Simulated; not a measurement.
# MoS2: stiffness from a series of strains

```xyz
3
Lattice="1.5815 0.9131 6.1233 -1.5815 0.9131 6.1233 0.0000 -1.8262 6.1233" Properties=species:S:1:pos:R:3 pbc="T T T"
Mo    0.0000    0.0000    0.0000
S     0.0000    0.0000   13.7481
S     0.0000    0.0000   10.7446
```

Atoms are numbered in the order listed.

The geometry is COD entry 9007661, unchecked; take it as a test cell.

These are results of DFT, LDA, all-electron LAPW, scalar-relativistic, not measurements.

Settings: a Γ-centred 15×15×15 k mesh, Fermi–Dirac smearing of 0.05 eV, basis error target 1 meV/atom, no spin polarisation.

The strain is applied along the Cartesian axes of the cell as listed (the other components stay zero). Fractional coordinates are held (clamped ions).

σ is the change of stress from the unstrained cell, whose pressure is 1.48 GPa (positive in compression); in σ tension is positive, so slopes are stress–strain coefficients at that pressure.

Only quantities that a quadratic follows smoothly over the whole series are listed; rougher ones are left out.

```
    εzz  σzz (GPa)  σxx (GPa)
-0.0200      -6.29      -2.39
-0.0100      -3.08      -1.15
 0.0000       0.00       0.00
 0.0200       5.80       2.08
```

Q: Fit the series and read off the stiffness at zero strain.

A: Least-squares fits y = p0 + p1 x + p2 x² to the rows give σzz (GPa): p1 = 302, p2 = -620; σxx (GPa): p1 = 112, p2 = -390. So C33 = 302 GPa and C13 = 112 GPa, for these axes.

Q: One run, at εzz = 0.0100, is withheld. Predict its row.

A: The fits give 2.96, 1.08; the run gave 2.96, 1.08.

Run times: 5 timed runs behind this (inputs of 3 atoms) took 85 s to 6.3 min of wall time each (median 86 s), on one thread of AMD EPYC 9R45 (Zen 5) or Arm Neoverse V1. Launch command: `dft run input.yaml --threads 1 --pin off --max-ram 4096MiB --backend cpu --events-out ev --progress --plain --runs-dir out`. The hosts were shared, and the program was a development build.
